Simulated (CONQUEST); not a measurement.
# LaSb (Fm-3m) in CONQUEST: equation of state

How stiff is LaSb in PBEsol, and what volume does it want? The cell is scaled to several volumes.

Everything below comes from runs of CONQUEST 1.3. Logs are shortened: lines on timing, memory, paths and dates and some standing lists are left out, and cuts for length are marked.

### Step 1. The structure

Symmetry: Fm-3m, No. 225, cubic system. The conventional cell has a = 6.490 Å, b = 6.490 Å, c = 6.490 Å, α = 90.00°, β = 90.00°, γ = 90.00°. Around La (site symmetry m-3m) lie 6 Sb at 3.25 Å. Around Sb (site symmetry m-3m) lie 6 La at 3.25 Å.

### Step 2. Equation of state, PBEsol, 32.12 Å³/atom (volume scaled by 0.94)

The input, Conquest_input:

```
IO.Title LaSb
IO.Coordinates coords.dat
IO.FractionalAtomicCoords T
IO.Iprint 2
IO.Iprint_init 1
General.NumberOfSpecies 2
General.PseudopotentialType hamann
AtomMove.TypeOfRun static
AtomMove.FullStress T
Grid.PointsAlongX 48
Grid.PointsAlongY 48
Grid.PointsAlongZ 64
DM.SolutionMethod diagon
Diag.MPMesh T
Diag.GammaCentred T
Diag.MPMeshX 6
Diag.MPMeshY 6
Diag.MPMeshZ 4
Diag.kT 0.00183747
minE.SCTolerance 1e-6
SC.MaxIters 100
IO.AtomChargeOutput T
%block ChemicalSpeciesLabel
1 138.910 La
2 121.750 Sb
%endblock
```

The input, coords.dat:

```
    8.4951525863     0.0000000000     0.0000000000
    0.0000000000     8.4951525863     0.0000000000
    0.0000000000     0.0000000000    12.0139600017
4
  0.0000000000   0.0000000000   0.0000000000 1 T T T
  0.5000000000   0.5000000000   0.5000000000 1 T T T
  0.0000000000   0.0000000000   0.5000000000 2 T T T
  0.5000000000   0.5000000000   0.0000000000 2 T T T
```

Potentials or basis: PseudoDojo NC PBEsol, DZP, grid of 48 × 48 × 64 points.

Run with:

```console
OMP_NUM_THREADS=1 Conquest
```

What it wrote:

```text
Simulation cell dimensions:     8.4952 a0 x     8.4952 a0 x    12.0140 a0

      Atomic coordinates (a0)
         Atom         X         Y         Z  Species
            1    0.0000    0.0000    0.0000        1
            2    4.2476    4.2476    6.0070        1
            3    0.0000    0.0000    6.0070        2
            4    4.2476    4.2476    0.0000        2

         Monkhorst-Pack mesh:   6 x   6 x   4 gamma-centred
        This calculation includes non-local pseudopotentials,
         with a maximum core radius of      7.86147460

    Job title: LaSb
    Job to be run: static calculation

[... 5 lines left out ...]
      Using Fermi-Dirac smearing

    Integration grid size:     48 x   48 x   64

    Integration grid spacing:  0.177 a0 x 0.177 a0 x 0.188 a0

    Number of species:  2
    --------------------------------------------------------
    |   #  mass (au)  Charge (e)  SF Rad (a0)  NSF  Label  |
    --------------------------------------------------------
    |   1    138.910      11.000        8.072   33  La     |
    |   2    121.750      15.000        7.696   18  Sb     |
    --------------------------------------------------------
          SCF tolerance:                 0.00000100
          SCF iterations:               100

    LibXC version:  6. 2. 2
    Using the GGA functional Perdew, Burke & Ernzerhof SOL
    Using the GGA functional Perdew, Burke & Ernzerhof SOL

           radial cut-off to be used is taken to be max PAO cut-off radius for this species:    7.861475

           greatest ang. mom. for making density from PAOs:  3

           radial cut-off to be used is taken to be max PAO cut-off radius for this species:    7.435009

           greatest ang. mom. for making density from PAOs:  2
    Minimum blocs/proc is     2304. Maximum blocs/proc is     2304
    set_atom_dens: In set_atomic_density, electrons :      52.000000000000
 matrix_size & matrix_size_padH =          102         102

    Screened ion int: energy:    -185.847752295677 Ha

    new_SC_potl: Starting.  Tolerance:  0.10000E-05

    PulayMixSC: Starting Pulay mixing, A_up =  0.500 A_dn =  0.500
    PulayMixSC: Spin non-polarised calculation.
          Harris-Foulkes Energy            :      -251.947163249449602 Ha
          GroundState Energy (E-(1/2)TS)   :      -251.947311106278761 Ha
          Free Energy (E-TS)               :      -251.947458963107920 Ha
          DFT Total Energy                 :      -251.937747446743060 Ha
          Total number of electrons        :        51.999999999997925
    PulayMixSC: Pulay iteration     1 residual:              0.11192E-02
          Harris-Foulkes Energy            :      -251.942559999213131 Ha
          GroundState Energy (E-(1/2)TS)   :      -251.942729878346654 Ha
          Free Energy (E-TS)               :      -251.942899757480177 Ha
          DFT Total Energy                 :      -251.941732752713676 Ha
          Total number of electrons        :        52.000069138689376
    PulayMixSC: Pulay iteration     2 residual:              0.42877E-03
          Harris-Foulkes Energy            :      -251.942248199433237 Ha
          GroundState Energy (E-(1/2)TS)   :      -251.942415271264707 Ha
          Free Energy (E-TS)               :      -251.942582343096177 Ha
          DFT Total Energy                 :      -251.942058668079312 Ha
          Total number of electrons        :        52.000117113167740
    PulayMixSC: Pulay iteration     3 residual:              0.15320E-03
          Harris-Foulkes Energy            :      -251.942189796920047 Ha
          GroundState Energy (E-(1/2)TS)   :      -251.942357724502131 Ha
          Free Energy (E-TS)               :      -251.942525652084214 Ha
          DFT Total Energy                 :      -251.942191586849759 Ha
          Total number of electrons        :        52.000136365774935
    PulayMixSC: Pulay iteration     4 residual:              0.43630E-04
          Harris-Foulkes Energy            :      -251.942193392524018 Ha
          GroundState Energy (E-(1/2)TS)   :      -251.942361185113697 Ha
          Free Energy (E-TS)               :      -251.942528977703404 Ha
          DFT Total Energy                 :      -251.942193343041595 Ha
          Total number of electrons        :        52.000142516620379
    PulayMixSC: Pulay iteration     5 residual:              0.21909E-05
          Harris-Foulkes Energy            :      -251.942193123641744 Ha
          GroundState Energy (E-(1/2)TS)   :      -251.942360960175705 Ha
          Free Energy (E-TS)               :      -251.942528796709666 Ha
          DFT Total Energy                 :      -251.942193103599152 Ha
          Total number of electrons        :        52.000144608625291
    PulayMixSC: Pulay iteration     6 residual:              0.12343E-05
          Harris-Foulkes Energy            :      -251.942193338656239 Ha
          GroundState Energy (E-(1/2)TS)   :      -251.942361157592671 Ha
          Free Energy (E-TS)               :      -251.942528976529104 Ha
          DFT Total Energy                 :      -251.942193338648906 Ha
          Total number of electrons        :        52.000144024904799
    PulayMixSC: Pulay iteration     7 residual:              0.17081E-06
    PulayMixSC: Reached SCF tolerance of  0.17081E-06 after      7 iterations
      | Number of electrons      =        52.000144
      |* band energy as 2Tr[K.H] =       -44.722919958304310 Ha
      |  screened ion-ion energy =      -185.847752295676713 Ha
      |  Ha correction           =         0.169984571183095 Ha
      |  XC correction           =       -21.541505750275903 Ha
      | GS Energy as E-(1/2)TS   =      -251.942361157592671 Ha
      | Free Energy as E-TS      =      -251.942528976529104 Ha
      |* Harris-Foulkes energy   =      -251.942193338656239 Ha
      |* DFT total energy        =      -251.942193338648906 Ha
      |  estimated accuracy      =        -0.000000000007333 Ha

    force: Forces on atoms (Ha/a0)
    force:  Atom   X              Y              Z
    force:     1   0.0000000000   0.0000000000   0.0000000000
    force:     2  -0.0000000000   0.0000000000   0.0000000000
    force:     3  -0.0000000000  -0.0000000000   0.0000000000
    force:     4  -0.0000000000   0.0000000000  -0.0000000000

    force: Maximum force :        0.00000000(Ha/a0) on atom         3 in z direction
    force: Force Residual:        0.00000000 Ha/a0
    force: Total stress:         -3.13784644     0.00000000     0.00000000 GPa
                             0.00000000    -3.13784644    -0.00000000
                             0.00000000    -0.00000000    -2.84524783
    force: Average pressure:      3.04031357 GPa

    force: Finished force
    get_E_and_F: Change in energy during last step of electronic optimisation: -0.21501E-06

    BIBLIOGRAPHY: Please consider citing the following references in the conquest.bib file

    CONQUEST:         Bowler2002pt, Miyazaki2004, Nakata2020
    Basis:            Bowler2019
    DM:               Bowler:2006xr
    Pseudopotentials: Hamann2013, Bowler2019
    XC references from LibXC:
```

Run time: 85 s. Hardware: 1 thread of Intel Xeon 6975P-C (Granite Rapids), shared host; peak memory 1.4 GiB.

What came out:

- Free energy: -6855.7055 eV
- Pressure: 3.0 GPa
- Band gap on the k mesh: none (metal or under the smearing width)
- Mulliken charges: La +0.22; Sb -0.22 e

Caveat: Mulliken charges move with the basis; the basis of atomic orbitals isn't converged, which shifts pressures, moduli and gaps; the run breaks the cell's symmetry a little.

### Step 3. Equation of state, PBEsol, 32.80 Å³/atom (volume scaled by 0.96)

Conquest_input is that of step 2.

The input, coords.dat:

```
    8.5549795755     0.0000000000     0.0000000000
    0.0000000000     8.5549795755     0.0000000000
    0.0000000000     0.0000000000    12.0985681414
4
  0.0000000000   0.0000000000   0.0000000000 1 T T T
  0.5000000000   0.5000000000   0.5000000000 1 T T T
  0.0000000000   0.0000000000   0.5000000000 2 T T T
  0.5000000000   0.5000000000   0.0000000000 2 T T T
```

Potentials or basis: PseudoDojo NC PBEsol, DZP, grid of 48 × 48 × 64 points.

Run with:

```console
OMP_NUM_THREADS=1 Conquest
```

It took 78 s on 1 thread of Intel Xeon 6975P-C (Granite Rapids), shared host; peak memory 1.4 GiB.

The run converged. Its results:

```
Free energy            : -6855.7440 eV
Pressure               : 1.5 GPa
Band gap on the k mesh : none (metal or under the smearing width)
Mulliken charges       : La +0.23; Sb -0.23 e
```

Caveat: Mulliken charges move with the basis; the basis of atomic orbitals isn't converged, which shifts pressures, moduli and gaps; the run breaks the cell's symmetry a little.

(Part 1 of 2 ends here.)
